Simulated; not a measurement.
## CrB₂: levels along high-symmetry lines

```xyz
3
Lattice="2.9700 0.0000 0.0000 -1.4850 2.5721 0.0000 0.0000 0.0000 3.0700" Properties=species:S:1:pos:R:3 pbc="T T T"
Cr    0.0000    0.0000    0.0000
B     0.0000    1.7147    1.5350
B     1.4850    0.8574    1.5350
```

Atoms are numbered in the order listed.

The geometry is COD entry 1510641, unchecked; take it as a test cell.

Other magnetic orders may lie lower; this is the state that the run reached.

The calculation used DFT, PBE, all-electron LAPW, scalar-relativistic.

Numerical set-up: a Γ-centred 14×14×12 k mesh, Fermi–Dirac smearing of 0.05 eV, basis error target 1 meV/atom, spin-polarised from start moments Cr1 3 μB, ending with a cell moment of 1.21 μB.

Points in fractions of the reciprocal vectors of this cell: Γ (0, 0, 0), M (0.5, 0, 0), K (0.333, 0.333, 0), A (0, 0, 0.5), L (0.5, 0, 0.5), H (0.333, 0.333, 0.5). The path joins them by straight lines in the order Γ–M–K–Γ–A–L–H–A–L; legs that retrace an earlier one aren't tabulated. Energies are in eV from the Fermi level.

Task: List the spin-up levels at H between -14 and 5 eV.

Result: -9.19 (×2), -6.76, -4.46 (×2), -0.32, 1.95 (×2), 2.06 (×2).

Task: List the spin-up levels at A between -14 and 5 eV.

Result: -12.58, -8.99, -1.97 (×2), -1.68 (×2), -0.92 (×2), -0.67.

Task: List the spin-down levels at L between -14 and 5 eV.

Result: -10.28, -8.41, -5.38, -4.57, -4.39, 1.31, 1.67, 2.98, 3.18, 4.11.

Task: What is the band gap?

Result: none: bands cross the Fermi level, a metal.

Time and hardware: the run behind this (3 atoms in its input) took 64 s of wall time on one thread of Arm Neoverse V2, with a peak memory of 0.68 GiB. Launch command: `dft run input.yaml --threads 1 --pin off --max-ram 6144MiB --backend cpu --events-out ev --progress --plain --runs-dir out`. The host was shared, and the program was a development build.
